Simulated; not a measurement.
**Cs$_{2}$AgSbCl$_{6}$, a database entry at a rescaled volume**

```yaml
crystal:
  lattice:
    - [0.00000, 5.39440, 5.39440]
    - [5.39440, 0.00000, 5.39440]
    - [5.39440, 5.39440, 0.00000]
  atoms:
    - { symbol: Cs, position: [0.25000, 0.25000, 0.25000] }
    - { symbol: Cs, position: [0.75000, 0.75000, 0.75000] }
    - { symbol: Sb, position: [0.00000, 0.00000, 0.00000] }
    - { symbol: Ag, position: [0.50000, 0.50000, 0.50000] }
    - { symbol: Cl, position: [0.75373, 0.24627, 0.24627] }
    - { symbol: Cl, position: [0.24627, 0.75373, 0.24627] }
    - { symbol: Cl, position: [0.24627, 0.75373, 0.75373] }
    - { symbol: Cl, position: [0.75373, 0.24627, 0.75373] }
    - { symbol: Cl, position: [0.24627, 0.24627, 0.75373] }
    - { symbol: Cl, position: [0.75373, 0.75373, 0.24627] }
```

Method: PBE, no spin polarisation; PAW, plane waves to 420 eV, 4×4×4 Γ-centred mesh, fermi-dirac occupations (width 0.1 eV), atoms fixed.

**Band edges.** Within 0.7 eV of the edges, the states project mainly on Cl p (59 %), Ag d (22 %) and Sb s (15 %) below the gap and on Sb p (48 %), Ag s (23 %) and Cl p (15 %) above it.
**Forces.** The largest is on Cl6 (and as large on other atoms): 0.11 eV/Å, components (0.00, 0.11, 0.00). It makes 180° with the line to a nearest neighbour, Sb3 at 2.66 Å, pointing away from it.
**Electronic structure.** The gap is 1.37 eV, indirect (the least direct gap found is 2.35 eV).
**Contacts.** Sb–Cl at 2.66 Å: least valence density 0.36 e/Å³ and ELF 0.34 there. Ag–Cl at 2.74 Å: least valence density 0.24 e/Å³ and ELF 0.14 there. Cs–Cl at 3.81 Å: least valence density 0.04 e/Å³ and ELF 0.02 there, so no covalent bond. These are pseudo-fields; inside the PAW spheres they differ from the all-electron ones.
**Charges.** Bader charges in e: Cs +0.88, Ag +0.61, Sb +1.59, Cl -0.66. In the mean Sb gives up most and Cl takes most.
**Formation energy.** -1.34 eV an atom against the elements' usual phases (free molecules for gases, crystals otherwise, with no correction for O₂ or N₂), so it is bound against them; other compounds may still compete. Relaxing would lower it.
**Stress.** The pressure is 0.5 GPa (compression positive), so with the atoms held at these fractions the cell would first expand.

Origin: a database entry at a rescaled volume. Caveats: no spin-orbit coupling, which can shift this gap by tenths of an eV.

Cost: the run behind this (10 atoms in its input) took 93 s (wall time) on one thread (processor not recorded). The program was a development build.
